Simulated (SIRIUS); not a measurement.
# TiMo (Cmmm) in SIRIUS: further runs, part 2 of 3

SIRIUS 7.12.0.

## 3. Single point, PBE

sirius.json reads:

```json
{
  "control": {
    "processing_unit": "cpu",
    "std_evp_solver_name": "lapack",
    "gen_evp_solver_name": "lapack",
    "verbosity": 2,
    "print_forces": true,
    "ortho_rf": true,
    "use_second_variation": true,
    "rmt_max": 3.0,
    "num_bands_to_print": 24,
    "save_wf": true
  },
  "parameters": {
    "electronic_structure_method": "full_potential_lapwlo",
    "xc_functionals": ["XC_GGA_X_PBE", "XC_GGA_C_PBE"],
    "core_relativity": "dirac",
    "valence_relativity": "iora",
    "num_fv_states": 24,
    "smearing": "fermi_dirac",
    "smearing_width": 0.0011024797,
    "pw_cutoff": 20,
    "gk_cutoff": 3.68,
    "lmax_apw": 11,
    "lmax_rho": 8,
    "lmax_pot": 8,
    "num_mag_dims": 0,
    "auto_rmt": 0,
    "ngridk": [10, 10, 6],
    "shiftk": [0, 0, 0],
    "num_dft_iter": 80,
    "energy_tol": 1e-07,
    "density_tol": 1e-05,
    "use_symmetry": true
  },
  "settings": {"tol_ne": 1e-10},
  "iterative_solver": {"type": "exact"},
  "mixer": {"type": "anderson", "beta": 0.5, "max_history": 8},
  "unit_cell": {
    "lattice_vectors": [[3.0114146399, -4.460552715, 0.0], [3.0114146399, 4.460552715, 0.0], [0.0, 0.0, 8.0326994735]],
    "atom_types": ["Mo", "Ti"],
    "atom_files": {"Mo": "Mo.json", "Ti": "Ti.json"},
    "atoms": {"Mo": [[0.0, 0.0, 0.0]], "Ti": [[0.5, 0.5, 0.5]]}
  }
}
```

Mo.json reads:

```json
{
  "name": "molybdenum",
  "symbol": "Mo",
  "number": 42,
  "mass": 95.96,
  "rmin": 1e-06,
  "rmt": 2.54,
  "nrmt": 800,
  "rinf": 17.03,
  "core": "1s2s2p3s3p3d",
  "valence": [
    {"basis": [{"enu": 0.16, "dme": 0, "n": 0, "auto": 0}, {"enu": 0.16, "dme": 1, "n": 0, "auto": 0}]},
    {"l": 0, "n": 1, "basis": [{"enu": 0.26, "dme": 0, "n": 0, "auto": 0}]},
    {"l": 1, "n": 2, "basis": [{"enu": 0.26, "dme": 0, "n": 0, "auto": 0}]},
    {"l": 2, "n": 3, "basis": [{"enu": 0.26, "dme": 0, "n": 0, "auto": 0}]},
    {"l": 3, "n": 4, "basis": [{"enu": 0.26, "dme": 0, "n": 0, "auto": 0}]}
  ],
  "lo": [
    {"l": 0, "basis": [{"enu": 0.26, "dme": 0, "n": 0, "auto": 0}, {"enu": 0.26, "dme": 1, "n": 0, "auto": 0}]},
    {
      "l": 0,
      "basis": [{"enu": -1.9559, "dme": 0, "n": 4, "auto": 1}, {"enu": -1.9559, "dme": 1, "n": 4, "auto": 1}]
    },
    {
      "l": 0,
      "basis": [{"enu": -1.9559, "dme": 1, "n": 4, "auto": 1}, {"enu": 0.26, "dme": 0, "n": 0, "auto": 0}]
    },
    {"l": 0, "basis": [{"enu": 0.26, "dme": 0, "n": 0, "auto": 0}, {"enu": 2.74, "dme": 0, "n": 0, "auto": 0}]},
    {"l": 1, "basis": [{"enu": 0.26, "dme": 0, "n": 0, "auto": 0}, {"enu": 0.26, "dme": 1, "n": 0, "auto": 0}]},
    {
      "l": 1,
      "basis": [{"enu": -1.0113, "dme": 0, "n": 4, "auto": 1}, {"enu": -1.0113, "dme": 1, "n": 4, "auto": 1}]
    },
    {
      "l": 1,
      "basis": [{"enu": -1.0113, "dme": 1, "n": 4, "auto": 1}, {"enu": 0.26, "dme": 0, "n": 0, "auto": 0}]
    },
    {"l": 1, "basis": [{"enu": 0.26, "dme": 0, "n": 0, "auto": 0}, {"enu": 3.112, "dme": 0, "n": 0, "auto": 0}]},
    {"l": 2, "basis": [{"enu": 0.26, "dme": 0, "n": 0, "auto": 0}, {"enu": 0.26, "dme": 1, "n": 0, "auto": 0}]},
    {"l": 2, "basis": [{"enu": 0.26, "dme": 1, "n": 0, "auto": 0}, {"enu": 0.26, "dme": 2, "n": 0, "auto": 0}]},
    {"l": 2, "basis": [{"enu": 0.26, "dme": 0, "n": 0, "auto": 0}, {"enu": 2.678, "dme": 0, "n": 0, "auto": 0}]},
    {"l": 3, "basis": [{"enu": 0.26, "dme": 0, "n": 0, "auto": 0}, {"enu": 0.26, "dme": 1, "n": 0, "auto": 0}]},
    {"l": 3, "basis": [{"enu": 0.26, "dme": 0, "n": 0, "auto": 0}, {"enu": 2.957, "dme": 0, "n": 0, "auto": 0}]}
  ],
  "free_atom": [... radial grid and density of the free atom, the start of the SCF ...]
}
```

Ti.json reads:

```json
{
  "name": "titanium",
  "symbol": "Ti",
  "number": 22,
  "mass": 47.867,
  "rmin": 1e-06,
  "rmt": 2.39,
  "nrmt": 800,
  "rinf": 17.51,
  "core": "1s2s2p",
  "valence": [
    {"basis": [{"enu": 0.16, "dme": 0, "n": 0, "auto": 0}, {"enu": 0.16, "dme": 1, "n": 0, "auto": 0}]},
    {"l": 0, "n": 1, "basis": [{"enu": 0.26, "dme": 0, "n": 0, "auto": 0}]},
    {"l": 1, "n": 2, "basis": [{"enu": 0.26, "dme": 0, "n": 0, "auto": 0}]},
    {"l": 2, "n": 3, "basis": [{"enu": 0.26, "dme": 0, "n": 0, "auto": 0}]},
    {"l": 3, "n": 4, "basis": [{"enu": 0.26, "dme": 0, "n": 0, "auto": 0}]}
  ],
  "lo": [
    {"l": 0, "basis": [{"enu": 0.26, "dme": 0, "n": 0, "auto": 0}, {"enu": 0.26, "dme": 1, "n": 0, "auto": 0}]},
    {
      "l": 0,
      "basis": [{"enu": -1.8603, "dme": 0, "n": 3, "auto": 1}, {"enu": -1.8603, "dme": 1, "n": 3, "auto": 1}]
    },
    {
      "l": 0,
      "basis": [{"enu": -1.8603, "dme": 1, "n": 3, "auto": 1}, {"enu": 0.26, "dme": 0, "n": 0, "auto": 0}]
    },
    {"l": 0, "basis": [{"enu": 0.26, "dme": 0, "n": 0, "auto": 0}, {"enu": 3.0611, "dme": 0, "n": 0, "auto": 0}]},
    {"l": 1, "basis": [{"enu": 0.26, "dme": 0, "n": 0, "auto": 0}, {"enu": 0.26, "dme": 1, "n": 0, "auto": 0}]},
    {
      "l": 1,
      "basis": [{"enu": -1.0003, "dme": 0, "n": 3, "auto": 1}, {"enu": -1.0003, "dme": 1, "n": 3, "auto": 1}]
    },
    {
      "l": 1,
      "basis": [{"enu": -1.0003, "dme": 1, "n": 3, "auto": 1}, {"enu": 0.26, "dme": 0, "n": 0, "auto": 0}]
    },
    {"l": 1, "basis": [{"enu": 0.26, "dme": 0, "n": 0, "auto": 0}, {"enu": 3.4812, "dme": 0, "n": 0, "auto": 0}]},
    {"l": 2, "basis": [{"enu": 0.26, "dme": 0, "n": 0, "auto": 0}, {"enu": 0.26, "dme": 1, "n": 0, "auto": 0}]},
    {"l": 2, "basis": [{"enu": 0.26, "dme": 1, "n": 0, "auto": 0}, {"enu": 0.26, "dme": 2, "n": 0, "auto": 0}]},
    {"l": 2, "basis": [{"enu": 0.26, "dme": 0, "n": 0, "auto": 0}, {"enu": 2.991, "dme": 0, "n": 0, "auto": 0}]},
    {"l": 3, "basis": [{"enu": 0.26, "dme": 0, "n": 0, "auto": 0}, {"enu": 0.26, "dme": 1, "n": 0, "auto": 0}]},
    {"l": 3, "basis": [{"enu": 0.26, "dme": 0, "n": 0, "auto": 0}, {"enu": 3.3062, "dme": 0, "n": 0, "auto": 0}]}
  ],
  "free_atom": [... radial grid and density of the free atom, the start of the SCF ...]
}
```

sirius_start.json reads:

```json
{
  "control": {
    "processing_unit": "cpu",
    "std_evp_solver_name": "lapack",
    "gen_evp_solver_name": "lapack",
    "verbosity": 1,
    "print_forces": false,
    "ortho_rf": true,
    "use_second_variation": true,
    "rmt_max": 3.0,
    "num_bands_to_print": 24,
    "save_wf": false
  },
  "parameters": {
    "electronic_structure_method": "full_potential_lapwlo",
    "xc_functionals": ["XC_LDA_X", "XC_LDA_C_PW"],
    "core_relativity": "dirac",
    "valence_relativity": "iora",
    "num_fv_states": 24,
    "smearing": "fermi_dirac",
    "smearing_width": 0.0055123983,
    "pw_cutoff": 20,
    "gk_cutoff": 2.95,
    "lmax_apw": 11,
    "lmax_rho": 8,
    "lmax_pot": 8,
    "num_mag_dims": 0,
    "auto_rmt": 0,
    "ngridk": [4, 4, 2],
    "shiftk": [0, 0, 0],
    "num_dft_iter": 30,
    "energy_tol": 0.01,
    "density_tol": 0.05,
    "use_symmetry": true
  },
  "settings": {"tol_ne": 1e-10},
  "iterative_solver": {"type": "exact"},
  "mixer": {"type": "anderson", "beta": 0.5, "max_history": 8},
  "unit_cell": {
    "lattice_vectors": [[3.0114146399, -4.460552715, 0.0], [3.0114146399, 4.460552715, 0.0], [0.0, 0.0, 8.0326994735]],
    "atom_types": ["Mo", "Ti"],
    "atom_files": {"Mo": "Mo.json", "Ti": "Ti.json"},
    "atoms": {"Mo": [[0.0, 0.0, 0.0]], "Ti": [[0.5, 0.5, 0.5]]}
  }
}
```

Potentials or basis: all-electron FP-LAPW, apw+lo standard.

Started as:

```sh
$ OMP_NUM_THREADS=1 sirius.scf --input=sirius_start.json --output=start.json
$ OMP_NUM_THREADS=1 sirius.scf --input=sirius.json --output=output.json --task=1
```

The program printed:

```text
[info] SIRIUS version : 7.12.0
[info] number of MPI ranks           : 1
[info] MPI grid                      : 1 1
[info] maximum number of OMP threads : 1
[fft] FFT context for density and potential
[fft] =====================================
[fft]   plane wave cutoff                     : 20
[fft]   grid size                             : 40 40 54   total : 86400
[fft]   grid limits                           : -19 20   -19 20   -26 27
[fft]   number of G-vectors within the cutoff : 29105
[fft]   number of G-shells                    : 3998
[fft] FFT context for coarse grid
[fft] =====================================
[fft]   plane wave cutoff                     : 7.36
[fft]   grid size                             : 15 15 24   total : 5400
[fft]   grid limits                           : -7 7   -7 7   -11 12
[fft]   number of G-vectors within the cutoff : 1451
[fft]   number of G-shells                    : 234
[unit cell] lattice vectors
[unit cell]   a1 :       3.0114146399     -4.4605527150      0.0000000000
[unit cell]   a2 :       3.0114146399      4.4605527150      0.0000000000
[unit cell]   a3 :       0.0000000000      0.0000000000      8.0326994735
[unit cell] reciprocal lattice vectors
[unit cell]   b1 :       1.0432281931     -0.7043056891      0.0000000000
[unit cell]   b2 :       1.0432281931      0.7043056891     -0.0000000000
[unit cell]   b3 :      -0.0000000000      0.0000000000      0.7822009684
[unit cell] unit cell volume :       215.79965615 [a.u.^3]
[unit cell] 1/sqrt(omega)    :         0.06807296
[unit cell] MT volume        :       125.82699775 (58.31%)
[unit cell] IT volume        :        89.97265839 (41.69%)
[... 534 lines left out ...]
[find] Efermi                         :       0.37000434
[find] iteration : 11, RMS (target) : 1.1705e-06 (1.0000e-05) , energy difference (target) : 1.4004e-08 (1.0000e-07)
[find] converged after 12 SCF iterations!
[find] Charges and magnetic moments
[find] --------------------------------------------------------------------------------
[find] atom      charge    core leakage
[find] --------------------------------------------------------------------------------
[find]    0   40.432829    4.958071e-07
[find]    1   20.480928    6.722392e-10
[find] total core leakage    : 4.96479298e-07
[find] interstitial charge   : 3.086240
[find] total charge          : 63.999997
[find] Energy
[find] --------------------------------------------------------------------------------
[find] valence_eval_sum               :     -14.41463997
[find] core_eval_sum                  :   -2888.40119460
[find] kinetic energy                 :    5060.32513889
[find] enuc                           :   -5924.15316683
[find] <rho|V^{XC}>                   :    -216.22235236
[find] <rho|E^{XC}>                   :    -166.12781820
[find] <mag|B^{XC}>                   :       0.00000000
[find] <rho|V^{H}>                    :   -7746.91862110
[find] smearing (-TS)                 :      -0.00023312
[find] SCF correction                 :       0.00000210
[find] Total energy                   :   -4903.41515458 (Ha),   -9806.83030916 (Ry)
[find] Free energy (E-TS)             :   -4903.41538770 (Ha),   -9806.83077541 (Ry)
[find] band gap (eV)                  :       0.00000000
[find] Efermi                         :       0.37000434
[ground_state]
[ground_state] ==== total Forces in Ha/bohr =====
[ground_state] atom:    0, force:       0.0000000      0.0000000      0.0000000
[ground_state] atom:    1, force:       0.0000000      0.0000000      0.0000000
[ground_state] ==== contribution from density =====
[ground_state] atom:    0, force:       0.0000000      0.0000000      0.0000000
[ground_state] atom:    1, force:       0.0000000      0.0000000      0.0000000
[ground_state] ==== contribution from Hartree potential =====
[ground_state] atom:    0, force:       0.0000000      0.0000000      0.0000000
[ground_state] atom:    1, force:       0.0000000      0.0000000      0.0000000
[ground_state] ==== contribution from IBS =====
[ground_state] atom:    0, force:       0.0000000      0.0000000      0.0000000
[ground_state] atom:    1, force:       0.0000000      0.0000000      0.0000000
```

Run time: 2.6 min. Hardware: 1 thread of Arm Neoverse V1, shared host; peak memory 0.68 GiB.

Results:

```yaml
Free_energy: -133428.7300 eV
Band_gap_on_the_k_mesh: none (metal or under the smearing width)
All_electrons_inside_the_program's_atomic_spheres: Mo 40.43; Ti 20.48 (radii Mo 2.54, Ti 2.39 bohr)
```

Levels at points of the mesh, in eV from the Fermi level:
| k point | band 9 | band 10 | band 11 | band 12 | band 13 | band 14 | band 15 | band 16 | band 17 | band 18 |
| --- | --- | --- | --- | --- | --- | --- | --- | --- | --- | --- |
| (0.00, 0.00, 0.00) | -6.28 | -3.77 | -1.71 | -0.46 | 0.00 | 1.09 | 2.36 | 2.38 | 2.73 | 2.92 |
| (0.50, 0.00, 0.00) | -3.20 | -1.88 | -1.77 | -1.34 | -0.25 | 0.12 | 1.69 | 2.42 | 3.09 | 3.30 |
| (0.50, 0.50, 0.00) | -4.06 | -3.52 | -3.22 | -1.84 | 0.99 | 3.24 | 3.68 | 3.69 | 4.30 | 4.60 |
| (0.00, 0.00, 0.50) | -4.46 | -3.77 | -1.24 | -0.35 | 0.36 | 0.87 | 1.24 | 1.54 | 2.11 | 2.16 |
| (0.50, 0.00, 0.50) | -3.78 | -3.69 | -1.79 | -1.18 | 1.55 | 2.04 | 2.66 | 2.69 | 3.19 | 3.22 |
| (0.50, 0.50, 0.50) | -3.22 | -2.74 | -1.54 | -1.13 | 0.08 | 1.13 | 1.27 | 1.94 | 4.00 | 4.26 |

## 4. Single point, PBE

Changes to sirius.json since step 3:

```diff
@@ -20,3 +20,3 @@
     "smearing": "fermi_dirac",
-    "smearing_width": 0.0011024797,
+    "smearing_width": 0.0036749322,
     "pw_cutoff": 20,
```

Mo.json is that of step 3.

Ti.json is that of step 3.

sirius_start.json is that of step 3.

Potentials or basis: all-electron FP-LAPW, apw+lo standard.

Started as:

```sh
$ OMP_NUM_THREADS=1 sirius.scf --input=sirius_start.json --output=start.json
$ OMP_NUM_THREADS=1 sirius.scf --input=sirius.json --output=output.json --task=1
```

The program printed:

```text
[info] SIRIUS version : 7.12.0
[info] number of MPI ranks           : 1
[info] MPI grid                      : 1 1
[info] maximum number of OMP threads : 1
[fft] FFT context for density and potential
[fft] =====================================
[fft]   plane wave cutoff                     : 20
[fft]   grid size                             : 40 40 54   total : 86400
[fft]   grid limits                           : -19 20   -19 20   -26 27
[fft]   number of G-vectors within the cutoff : 29105
[fft]   number of G-shells                    : 3998
[fft] FFT context for coarse grid
[fft] =====================================
[fft]   plane wave cutoff                     : 7.36
[fft]   grid size                             : 15 15 24   total : 5400
[fft]   grid limits                           : -7 7   -7 7   -11 12
[fft]   number of G-vectors within the cutoff : 1451
[fft]   number of G-shells                    : 234
[unit cell] lattice vectors
[unit cell]   a1 :       3.0114146399     -4.4605527150      0.0000000000
[unit cell]   a2 :       3.0114146399      4.4605527150      0.0000000000
[unit cell]   a3 :       0.0000000000      0.0000000000      8.0326994735
[unit cell] reciprocal lattice vectors
[unit cell]   b1 :       1.0432281931     -0.7043056891      0.0000000000
[unit cell]   b2 :       1.0432281931      0.7043056891     -0.0000000000
[unit cell]   b3 :      -0.0000000000      0.0000000000      0.7822009684
[unit cell] unit cell volume :       215.79965615 [a.u.^3]
[unit cell] 1/sqrt(omega)    :         0.06807296
[unit cell] MT volume        :       125.82699775 (58.31%)
[unit cell] IT volume        :        89.97265839 (41.69%)
[unit cell] number of atom types : 2
[unit cell] type id : 0 symbol : Mo mt_radius :   2.540000 num_atoms : 1
[unit cell] type id : 1 symbol : Ti mt_radius :   2.390000 num_atoms : 1
[unit cell] total number of atoms : 2
[unit cell] number of symmetry classes : 2
[unit cell] atom id  type id  class id             position                      vector_field
[unit cell] ------------------------------------------------------------------------------------------
[unit cell]      0        0        0      0.00000   0.00000   0.00000      0.00000   0.00000   0.00000
[unit cell]      1        1        1      0.50000   0.50000   0.50000      0.00000   0.00000   0.00000
[unit cell] atom id         position (Cartesian, a.u.)
[... 468 lines left out ...]
[generate_core_charge_density]   n,l,k : 2 1 1  energy :         -94.05937724
[generate_core_charge_density]   n,l,k : 2 1 2  energy :         -90.14302973
[generate_core_charge_density]   n,l,k : 3 0 1  energy :         -16.97369479
[generate_core_charge_density]   n,l,k : 3 1 1  energy :         -13.84124191
[generate_core_charge_density]   n,l,k : 3 1 2  energy :         -13.19640146
[generate_core_charge_density]   n,l,k : 3 2 2  energy :          -7.66068593
[generate_core_charge_density]   n,l,k : 3 2 3  energy :          -7.53859387
[generate_core_charge_density] atom class : 1
[generate_core_charge_density]   n,l,k : 1 0 1  energy :        -178.35763683
[... 34 lines left out ...]
[find] valence_eval_sum               :     -14.41229344
[find] core_eval_sum                  :   -2888.40284794
[find] kinetic energy                 :    5060.32965674
[find] enuc                           :   -5924.15441903
[find] <rho|V^{XC}>                   :    -216.22265381
[find] <rho|E^{XC}>                   :    -166.12805127
[find] <mag|B^{XC}>                   :       0.00000000
[find] <rho|V^{H}>                    :   -7746.92214431
[find] smearing (-TS)                 :      -0.00272687
[find] SCF correction                 :      -0.00000134
[find] Total energy                   :   -4903.41388705 (Ha),   -9806.82777409 (Ry)
[find] Free energy (E-TS)             :   -4903.41661392 (Ha),   -9806.83322784 (Ry)
[find] band gap (eV)                  :       0.00000000
[find] Efermi                         :       0.36995103
[find] iteration : 11, RMS (target) : 8.6219e-07 (1.0000e-05) , energy difference (target) : -2.6557e-10 (1.0000e-07)
[find] converged after 12 SCF iterations!
[find] Charges and magnetic moments
[find] --------------------------------------------------------------------------------
[find] atom      charge    core leakage
[find] --------------------------------------------------------------------------------
[find]    0   40.431426    4.957839e-07
[find]    1   20.482125    6.726550e-10
[find] total core leakage    : 4.96456526e-07
[find] interstitial charge   : 3.086446
[find] total charge          : 63.999997
[find] Energy
[find] --------------------------------------------------------------------------------
[find] valence_eval_sum               :     -14.41229344
[find] core_eval_sum                  :   -2888.40284794
[find] kinetic energy                 :    5060.32965674
[find] enuc                           :   -5924.15441903
[find] <rho|V^{XC}>                   :    -216.22265381
[find] <rho|E^{XC}>                   :    -166.12805127
[find] <mag|B^{XC}>                   :       0.00000000
[find] <rho|V^{H}>                    :   -7746.92214431
[find] smearing (-TS)                 :      -0.00272687
[find] SCF correction                 :      -0.00000134
[find] Total energy                   :   -4903.41388705 (Ha),   -9806.82777409 (Ry)
[find] Free energy (E-TS)             :   -4903.41661392 (Ha),   -9806.83322784 (Ry)
[find] band gap (eV)                  :       0.00000000
[find] Efermi                         :       0.36995103
[ground_state]
[ground_state] ==== total Forces in Ha/bohr =====
[ground_state] atom:    0, force:       0.0000000      0.0000000      0.0000000
[ground_state] atom:    1, force:       0.0000000      0.0000000      0.0000000
[ground_state] ==== contribution from density =====
[ground_state] atom:    0, force:       0.0000000      0.0000000      0.0000000
[ground_state] atom:    1, force:       0.0000000      0.0000000      0.0000000
[ground_state] ==== contribution from Hartree potential =====
[ground_state] atom:    0, force:       0.0000000      0.0000000      0.0000000
[ground_state] atom:    1, force:       0.0000000      0.0000000      0.0000000
[ground_state] ==== contribution from IBS =====
[ground_state] atom:    0, force:       0.0000000      0.0000000      0.0000000
[ground_state] atom:    1, force:       0.0000000      0.0000000      0.0000000
```

Run time: 2.6 min. Hardware: 1 thread of Arm Neoverse V1, shared host; peak memory 0.68 GiB.

Results:

```
Free energy                                       : -133428.7634 eV
Band gap on the k mesh                            : none (metal or under the smearing width)
All electrons inside the program's atomic spheres : Mo 40.43; Ti 20.48 (radii Mo 2.54, Ti 2.39 bohr)
```

(Part 2 of 3 ends here.)
